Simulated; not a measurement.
A run on FeCo₃ that went wrong

Intended: FeCo₃, r2SCAN, plane waves and PAW. The input:

```yaml
crystal:
  lattice:
    - [3.53570262, 0.0, 0.0]
    - [0.0, 3.53570262, 0.0]
    - [0.0, 0.0, 3.53570262]
  atoms:
    - { symbol: Fe, position: [0.0, 0.0, 0.0], spin: 3.21 }
    - { symbol: Co, position: [0.5, 0.5, 0.0], spin: 2.09 }
    - { symbol: Co, position: [0.5, 0.0, 0.5], spin: 2.09 }
    - { symbol: Co, position: [0.0, 0.5, 0.5], spin: 2.09 }
basis:
  ecutwfc: 500
kpoints:
  mp_grid: { grid: [12, 12, 12] }
hamiltonian:
  xc: r2scan
scf:
  occupations: { method: gaussian, width: 0.1 }
  smearing: 0.1
output:
  forces: true
  stress: true
  eigenvalues: true
  populations: true
magnetization:
  spin_polarized: true
```

Command:

```bash
dft run input.yaml --threads 1 --pin off --max-ram 2560MiB --backend cpu --events-out ev --progress --plain --runs-dir out
```

Output, shortened:

```text
Error: YAML parse error: error: line 19 column 3: unknown field `smearing`, expected one of max_iter, algorithm, n_extra_bands, self_checks, convergence, lower_state_search, omitted_lower_state_checks, lower_solution_reach, mixing, occupations, eigensolver, initial_density, exx
  --> <input>:19:3
   |
17 | scf:
18 |   occupations: { method: gaussian, width: 0.1 }
19 |   smearing: 0.1
   |   ^ unknown field `smearing`, expected one of max_iter, algorithm, n_extra_bands, self_checks, convergence, lower_state_search, omitted_lower_state_checks, lower_solution_reach, mixing, occupations, eigensolver, initial_density, exx
20 | output:
21 |   forces: true
   |
```

Problem. What is wrong, and how is it cured?

Solution. The fault is a key that the program doesn't know. The parser takes only the keys that it knows. The cure is the key removed, its setting being given under the right name.

Fix (which also takes the starting moments of the reference run):

```diff
 crystal:
   atoms:
-    - { symbol: Fe, position: [0.0, 0.0, 0.0], spin: 3.21 }
+    - { symbol: Fe, position: [0.0, 0.0, 0.0], spin: 3.22 }
 scf:
-  smearing: 0.1
```

With the mended input the run converges and gives a pressure of 0.24 GPa, site moments (μB) Fe +2.92, Co +1.90 (×3).

The mended run took 2 min on 1 thread of Arm Neoverse V1, with other jobs on the host, peak memory 0.7 GiB.